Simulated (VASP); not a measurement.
Set up this calculation in VASP 6.6.1, as the native input.

* Task: band structure
* Functional: AM05
* Potentials or basis: VASP PAW PBE potentials, release 64 (Rb_sv, Cl)
* Cutoff: 520 eV
* k mesh: 7 × 7 × 7
* Occupations: fermi-dirac, width 0.05 eV
* Spin: no spin polarisation
* Further INCAR settings: ALGO = Fast; EDIFF = 1e-06; NBANDS = 15

RbCl:

```
Rb Cl
1.0
     3.93597    0.00000    0.00000
     0.00000    3.93597    0.00000
     0.00000    0.00000    3.93597
Rb Cl
1 1
Cartesian
  0.0000 0.0000 0.0000
  1.9680 1.9680 1.9680
```

Measurements of this composition are mostly on another form, of space group No. 225.

The input as run:

POSCAR

```
RbCl
1.0
    3.9359705100      0.0000000000      0.0000000000
    0.0000000000      3.9359705100      0.0000000000
    0.0000000000      0.0000000000      3.9359705100
Rb Cl
1 1
Direct
    0.0000000000      0.0000000000      0.0000000000
    0.5000000000      0.5000000000      0.5000000000
```

INCAR.step1

```
SYSTEM = RbCl
  PREC = Accurate
  ENCUT = 520
  EDIFF = 1E-6
  ISMEAR = -1
  SIGMA = 0.05
  LREAL = .False.
  LASPH = .True.
  NELM = 60
  ALGO = Fast
  ISIF = 2
  LWAVE = .False.
  LCHARG = .True.
  GGA = AM
  NBANDS = 15
```

KPOINTS.step1

```
Automatic mesh
0
Gamma
  7 7 7
  0 0 0
```

INCAR.step2

```
SYSTEM = RbCl
  PREC = Accurate
  ENCUT = 520
  EDIFF = 1E-6
  ISMEAR = 0
  SIGMA = 0.05
  LREAL = .False.
  LASPH = .True.
  NELM = 60
  ALGO = Fast
  ISIF = 2
  LWAVE = .False.
  LCHARG = .False.
  GGA = AM
  NBANDS = 15
  ICHARG = 11
```

KPOINTS.step2

```
path GXMGRX,MR
20
line-mode
reciprocal
 0.0000000000  0.0000000000  0.0000000000  G
 0.0000000000  0.5000000000  0.0000000000  X

 0.0000000000  0.5000000000  0.0000000000  X
 0.5000000000  0.5000000000  0.0000000000  M

 0.5000000000  0.5000000000  0.0000000000  M
 0.0000000000  0.0000000000  0.0000000000  G

 0.0000000000  0.0000000000  0.0000000000  G
 0.5000000000  0.5000000000  0.5000000000  R

 0.5000000000  0.5000000000  0.5000000000  R
 0.0000000000  0.5000000000  0.0000000000  X

 0.5000000000  0.5000000000  0.0000000000  M
 0.5000000000  0.5000000000  0.5000000000  R
```

Potentials or basis: VASP PAW PBE potentials, release 64 (Rb_sv, Cl).

Launch:

```console
$ cat potpaw_PBE.64/Rb_sv/POTCAR potpaw_PBE.64/Cl/POTCAR > POTCAR
$ cp INCAR.step1 INCAR
$ cp KPOINTS.step1 KPOINTS
$ mpirun -np 1 vasp_std > vasp.out
$ cp INCAR.step2 INCAR
$ cp KPOINTS.step2 KPOINTS
$ mpirun -np 1 vasp_std > vasp.out
```

It gave:

```json
{
 "Band gap on the k mesh": "4.97 eV, indirect (least direct gap 5.04 eV)",
 "Band gap along the path": "4.95 eV, indirect (least direct gap 5.04 eV)"
}
```

Caveat: the log is that of the step along the path at fixed density, whose energy, stress, charges and moments have no meaning.

Wall time 39 s on 1 thread of Intel(R) Xeon(R) 6975P-C (Granite Rapids), on a shared host, peak memory 0.23 GiB.
